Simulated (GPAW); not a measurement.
# AlPt (Pm-3m) in GPAW: notebook, part 2 of 2

GPAW 26.7.0.

## (6) Relaxation of cell and atoms, PBEsol+D4

Input file run.py:

```python
from ase import Atoms
from ase.calculators.mixing import SumCalculator
from ase.filters import FrechetCellFilter
from ase.io import write
from ase.optimize import BFGS
from dftd4.ase import DFTD4
from gpaw import GPAW, PW, setup_paths

setup_paths.insert(0, '.')

atoms = Atoms(['Pt', 'Al'],
              cell=[[3.091546, 0.0, 0.0],
                    [0.0, 3.091546, 0.0],
                    [0.0, 0.0, 3.091546]],
              scaled_positions=[[0.5, 0.5, 0.5],
                                [0.0, 0.0, 0.0]],
              pbc=True)

calc = GPAW(mode=PW(600),
            xc='PBEsol',
            kpts={'size': (9, 9, 9), 'gamma': True},
            occupations={'name': 'fermi-dirac', 'width': 0.05},
            nbands=20,
            convergence={'density': 1e-05, 'forces': 0.0001},
            maxiter=150,
            txt='gpaw.txt')
atoms.calc = SumCalculator([calc, DFTD4(method='pbesol')])
opt = BFGS(FrechetCellFilter(atoms), trajectory='relax.traj', logfile='-')
done = opt.run(fmax=0.02, steps=60)
calc.write('gs.gpw')
write('result.traj', atoms)
print('Converged:', done)
print('Cell:', atoms.cell.cellpar().round(4))
print('Volume:', round(atoms.get_volume(), 4))
print(atoms.get_scaled_positions().round(5))
```

Potentials or basis: PAW data sets generated in the run's folder for this functional, pw.

Started as:

```sh
gpaw-setup -f PBEsol Al Pt
OMP_NUM_THREADS=1 python run.py
```

gpaw.txt:

```text
__  _  _
 | _ |_)|_||  |
 |__||  | ||/\| - 26.7.0

Input parameters:
  mode=PW(ecut=600.0),
  convergence={'density': 1e-05, 'forces': 0.0001},
  kpts=MonkhorstPack(size=(9, 9, 9), gamma=True),
  maxiter=150,
  nbands=20,
  occupations=Occupations(name='fermi-dirac', width=0.05),
  xc=XC(name='PBEsol')

Diagonalizing LCAO Hamiltonian
Converting LCAO to pw mode
   .-------.
  /|       |
 * |       |
 | |  Pt   |
 | .-------.
 |/       /
 Al------*

Atoms  # Å, Bohr magnetons
|   | symbol |        x |        y |        z |    initial magnetic moments |
|---|--------|----------|----------|----------|-----------------------------|
| 0 |     Pt | 1.545773 | 1.545773 | 1.545773 | ( 0.0000,  0.0000,  0.0000) |
| 1 |     Al | 0.000000 | 0.000000 | 0.000000 | ( 0.0000,  0.0000,  0.0000) |

Unit cell  # Å
| periodic |        x |        y |        z |  lengths |    angles |
|----------|----------|----------|----------|----------|-----------|
|      yes | 3.091546 | 0.000000 | 0.000000 | 3.091546 | 90.000000 |
|      yes | 0.000000 | 3.091546 | 0.000000 | 3.091546 | 90.000000 |
|      yes | 0.000000 | 0.000000 | 3.091546 | 3.091546 | 90.000000 |

Number of symmetries: 48
Symmetry operations  # r_c * U_cc + t_c -> r_c
|    | kind |            matrix            |
|----|------|------------------------------|
|  0 |  E   |  1, 0, 0,  0, 1, 0,  0, 0, 1 |
|  1 |  σ   |  1, 0, 0,  0, 1, 0,  0, 0,-1 |
|  2 |  σ   |  1, 0, 0,  0, 0, 1,  0, 1, 0 |
|  3 |  C4  |  1, 0, 0,  0, 0, 1,  0,-1, 0 |
|  4 |  C4  |  1, 0, 0,  0, 0,-1,  0, 1, 0 |
|  5 |  σ   |  1, 0, 0,  0, 0,-1,  0,-1, 0 |
|  6 |  σ   |  1, 0, 0,  0,-1, 0,  0, 0, 1 |
|  7 |  C2  |  1, 0, 0,  0,-1, 0,  0, 0,-1 |
|  8 |  σ   |  0, 1, 0,  1, 0, 0,  0, 0, 1 |
|  9 |  C2  |  0, 1, 0,  1, 0, 0,  0, 0,-1 |
| 10 |  C3  |  0, 1, 0,  0, 0, 1,  1, 0, 0 |
| 11 |  S6  |  0, 1, 0,  0, 0, 1, -1, 0, 0 |
| 12 |  S6  |  0, 1, 0,  0, 0,-1,  1, 0, 0 |
| 13 |  C3  |  0, 1, 0,  0, 0,-1, -1, 0, 0 |
[... 219 lines left out ...]
|         15 |        28.724 |     0.000 |
|         16 |        28.724 |     0.000 |
|        ... |               |           |
|         19 |        29.816 |     0.000 |

No gap
No difference between direct/indirect transitions

Stress tensor  # eV/Ang^3
|        x |        y |        z |
|----------|----------|----------|
| 0.032476 | 0.000000 | 0.000000 |
| 0.000000 | 0.032476 | 0.000000 |
| 0.000000 | 0.000000 | 0.032476 |

Forces  # eV/Ang
|       x |       y |       z |
|---------|---------|---------|
| 0.00000 | 0.00000 | 0.00000 |  # Pt   0
| 0.00000 | 0.00000 | 0.00000 |  # Al   1

Interpolating wave functions to new cell

            Pt

       Al

Atoms  # Å, Bohr magnetons
|   | symbol |         x |         y |         z |    initial magnetic moments |
|---|--------|-----------|-----------|-----------|-----------------------------|
| 0 |     Pt |  1.537233 |  1.537233 |  1.537233 | ( 0.0000,  0.0000,  0.0000) |
| 1 |     Al | -0.000000 | -0.000000 | -0.000000 | ( 0.0000,  0.0000,  0.0000) |

Unit cell  # Å
| periodic |         x |         y |         z |  lengths |    angles |
|----------|-----------|-----------|-----------|----------|-----------|
|      yes |  3.074466 | -0.000000 |  0.000000 | 3.074466 | 90.000000 |
|      yes | -0.000000 |  3.074466 | -0.000000 | 3.074466 | 90.000000 |
|      yes |  0.000000 | -0.000000 |  3.074466 | 3.074466 | 90.000000 |

Number of symmetries: 48
Symmetry operations  # r_c * U_cc + t_c -> r_c
|    | kind |            matrix            |
|----|------|------------------------------|
|  0 |  E   |  1, 0, 0,  0, 1, 0,  0, 0, 1 |
|  1 |  σ   |  1, 0, 0,  0, 1, 0,  0, 0,-1 |
|  2 |  σ   |  1, 0, 0,  0, 0, 1,  0, 1, 0 |
|  3 |  C4  |  1, 0, 0,  0, 0, 1,  0,-1, 0 |
|  4 |  C4  |  1, 0, 0,  0, 0,-1,  0, 1, 0 |
|  5 |  σ   |  1, 0, 0,  0, 0,-1,  0,-1, 0 |
|  6 |  σ   |  1, 0, 0,  0,-1, 0,  0, 0, 1 |
|  7 |  C2  |  1, 0, 0,  0,-1, 0,  0, 0,-1 |
|  8 |  σ   |  0, 1, 0,  1, 0, 0,  0, 0, 1 |
|  9 |  C2  |  0, 1, 0,  1, 0, 0,  0, 0,-1 |
| 10 |  C3  |  0, 1, 0,  0, 0, 1,  1, 0, 0 |
| 11 |  S6  |  0, 1, 0,  0, 0, 1, -1, 0, 0 |
| 12 |  S6  |  0, 1, 0,  0, 0,-1,  1, 0, 0 |
| 13 |  C3  |  0, 1, 0,  0, 0,-1, -1, 0, 0 |
[... 218 lines left out ...]
|         15 |        29.055 |     0.000 |
|         16 |        29.055 |     0.000 |
|        ... |               |           |
|         19 |        30.236 |     0.000 |

No gap
No difference between direct/indirect transitions

Stress tensor  # eV/Ang^3
|        x |        y |        z |
|----------|----------|----------|
| 0.013479 | 0.000000 | 0.000000 |
| 0.000000 | 0.013479 | 0.000000 |
| 0.000000 | 0.000000 | 0.013479 |

Forces  # eV/Ang
|       x |        y |        z |
|---------|----------|----------|
| 0.00000 | -0.00000 | -0.00000 |  # Pt   0
| 0.00000 | -0.00000 |  0.00000 |  # Al   1

Interpolating wave functions to new cell

            Pt

       Al

Atoms  # Å, Bohr magnetons
|   | symbol |        x |         y |        z |    initial magnetic moments |
|---|--------|----------|-----------|----------|-----------------------------|
| 0 |     Pt | 1.522231 |  1.522231 | 1.522231 | ( 0.0000,  0.0000,  0.0000) |
| 1 |     Al | 0.000000 | -0.000000 | 0.000000 | ( 0.0000,  0.0000,  0.0000) |

Unit cell  # Å
| periodic |         x |         y |         z |  lengths |    angles |
|----------|-----------|-----------|-----------|----------|-----------|
|      yes |  3.044462 | -0.000000 |  0.000000 | 3.044462 | 90.000000 |
|      yes | -0.000000 |  3.044462 | -0.000000 | 3.044462 | 90.000000 |
|      yes |  0.000000 | -0.000000 |  3.044462 | 3.044462 | 90.000000 |

Number of symmetries: 48
Symmetry operations  # r_c * U_cc + t_c -> r_c
|    | kind |            matrix            |
|----|------|------------------------------|
|  0 |  E   |  1, 0, 0,  0, 1, 0,  0, 0, 1 |
|  1 |  σ   |  1, 0, 0,  0, 1, 0,  0, 0,-1 |
|  2 |  σ   |  1, 0, 0,  0, 0, 1,  0, 1, 0 |
|  3 |  C4  |  1, 0, 0,  0, 0, 1,  0,-1, 0 |
|  4 |  C4  |  1, 0, 0,  0, 0,-1,  0, 1, 0 |
|  5 |  σ   |  1, 0, 0,  0, 0,-1,  0,-1, 0 |
|  6 |  σ   |  1, 0, 0,  0,-1, 0,  0, 0, 1 |
|  7 |  C2  |  1, 0, 0,  0,-1, 0,  0, 0,-1 |
|  8 |  σ   |  0, 1, 0,  1, 0, 0,  0, 0, 1 |
|  9 |  C2  |  0, 1, 0,  1, 0, 0,  0, 0,-1 |
| 10 |  C3  |  0, 1, 0,  0, 0, 1,  1, 0, 0 |
| 11 |  S6  |  0, 1, 0,  0, 0, 1, -1, 0, 0 |
| 12 |  S6  |  0, 1, 0,  0, 0,-1,  1, 0, 0 |
| 13 |  C3  |  0, 1, 0,  0, 0,-1, -1, 0, 0 |
[... 218 lines left out ...]
|         15 |        29.649 |     0.000 |
|         16 |        29.649 |     0.000 |
|        ... |               |           |
|         19 |        30.994 |     0.000 |

No gap
No difference between direct/indirect transitions

Stress tensor  # eV/Ang^3
|         x |         y |         z |
|-----------|-----------|-----------|
| -0.024075 | -0.000000 |  0.000000 |
| -0.000000 | -0.024075 | -0.000000 |
|  0.000000 | -0.000000 | -0.024075 |

Forces  # eV/Ang
|        x |       y |        z |
|----------|---------|----------|
|  0.00000 | 0.00000 | -0.00000 |  # Pt   0
| -0.00000 | 0.00000 |  0.00000 |  # Al   1

Interpolating wave functions to new cell

            Pt

       Al

Atoms  # Å, Bohr magnetons
|   | symbol |        x |         y |        z |    initial magnetic moments |
|---|--------|----------|-----------|----------|-----------------------------|
| 0 |     Pt | 1.523158 |  1.523158 | 1.523158 | ( 0.0000,  0.0000,  0.0000) |
| 1 |     Al | 0.000000 | -0.000000 | 0.000000 | ( 0.0000,  0.0000,  0.0000) |

Unit cell  # Å
| periodic |         x |        y |         z |  lengths |    angles |
|----------|-----------|----------|-----------|----------|-----------|
|      yes |  3.046315 | 0.000000 | -0.000000 | 3.046315 | 90.000000 |
|      yes | -0.000000 | 3.046315 | -0.000000 | 3.046315 | 90.000000 |
|      yes |  0.000000 | 0.000000 |  3.046315 | 3.046315 | 90.000000 |

Number of symmetries: 48
Symmetry operations  # r_c * U_cc + t_c -> r_c
|    | kind |            matrix            |
|----|------|------------------------------|
|  0 |  E   |  1, 0, 0,  0, 1, 0,  0, 0, 1 |
|  1 |  σ   |  1, 0, 0,  0, 1, 0,  0, 0,-1 |
|  2 |  σ   |  1, 0, 0,  0, 0, 1,  0, 1, 0 |
|  3 |  C4  |  1, 0, 0,  0, 0, 1,  0,-1, 0 |
|  4 |  C4  |  1, 0, 0,  0, 0,-1,  0, 1, 0 |
|  5 |  σ   |  1, 0, 0,  0, 0,-1,  0,-1, 0 |
|  6 |  σ   |  1, 0, 0,  0,-1, 0,  0, 0, 1 |
|  7 |  C2  |  1, 0, 0,  0,-1, 0,  0, 0,-1 |
|  8 |  σ   |  0, 1, 0,  1, 0, 0,  0, 0, 1 |
|  9 |  C2  |  0, 1, 0,  1, 0, 0,  0, 0,-1 |
| 10 |  C3  |  0, 1, 0,  0, 0, 1,  1, 0, 0 |
| 11 |  S6  |  0, 1, 0,  0, 0, 1, -1, 0, 0 |
| 12 |  S6  |  0, 1, 0,  0, 0,-1,  1, 0, 0 |
| 13 |  C3  |  0, 1, 0,  0, 0,-1, -1, 0, 0 |
[... 216 lines left out ...]
|         15 |        29.612 |     0.000 |
|         16 |        29.612 |     0.000 |
|        ... |               |           |
|         19 |        30.946 |     0.000 |

No gap
No difference between direct/indirect transitions

Stress tensor  # eV/Ang^3
|         x |         y |         z |
|-----------|-----------|-----------|
| -0.021593 |  0.000000 |  0.000000 |
|  0.000000 | -0.021593 | -0.000000 |
|  0.000000 | -0.000000 | -0.021593 |

Forces  # eV/Ang
|       x |        y |       z |
|---------|----------|---------|
| 0.00000 | -0.00000 | 0.00000 |  # Pt   0
| 0.00000 |  0.00000 | 0.00000 |  # Al   1

# Writing to gs.gpw (mode='')
```

Run time: 30 s. Hardware: 1 thread of Intel Xeon 6975P-C (Granite Rapids), shared host; peak memory 0.21 GiB.

Results:

```
Free energy                            : -13.8921 eV
Relaxed volume                         : 14.13 Å³/atom
Relaxed cell                           : a = 3.046 Å, b = 3.046 Å, c = 3.046 Å, α = 90.00°, β = 90.00°, γ = 90.00°
Space group after relaxing (to 0.05 Å) : Pm-3m (No. 221)
Energy gained by relaxing              : 17.5 meV/atom
Ionic steps                            : 4
Pressure after relaxing                : 0.0 GPa
Band gap on the k mesh                 : none (metal or under the smearing width)
Dispersion energy per atom             : -0.340 eV
```

Step by step:
```csv
step,energy change (eV),largest force (eV/Å),pressure (GPa),volume (Å³)
1,0.0000,0.0000,-8.41,29.55
2,-0.0211,0.0000,-5.46,29.06
3,-0.0349,0.0000,0.37,28.22
4,-0.0350,0.0000,-0.01,28.27
```

Final structure:
```xyz
2
Lattice="3.0463 0.0000 0.0000 0.0000 3.0463 0.0000 0.0000 0.0000 3.0463" Properties=species:S:1:pos:R:3 pbc="T T T"
Pt    1.5232    1.5232    1.5232
Al    0.0000    0.0000    0.0000
```

Caveat: the real-space grid changes only in steps as the cell moves; pairwise dispersion overbinds metals, which lowers pressure and volume.

## (7) Overview

| level | gap on the mesh (eV) | pressure (GPa) | relaxed volume (Å³/atom) |
| --- | --- | --- | --- |
| PBEsol | none | 0.1 | 14.36 |
| PBEsol+D3 | none | 0.0 | 14.00 |
| PBEsol+D3(BJ) | none | 0.0 | 13.94 |
| PBEsol+D3(BJ)+ATM | none | 0.0 | 14.04 |
| PBEsol+D4 | none | 0.0 | 14.13 |

Alike in all rows: task relaxation of cell and atoms; potentials or basis PAW data sets generated in the run's folder for this functional, pw; no spin polarisation; cell relaxed; k mesh 9 × 9 × 9; cutoff (eV) 600; smearing fermi-dirac 0.05 eV.

Caveats: the real-space grid changes only in steps as the cell moves; pairwise dispersion overbinds metals, which lowers pressure and volume (some runs).

Total energies depend on the potentials used, so only differences within one code and one set of settings carry meaning.
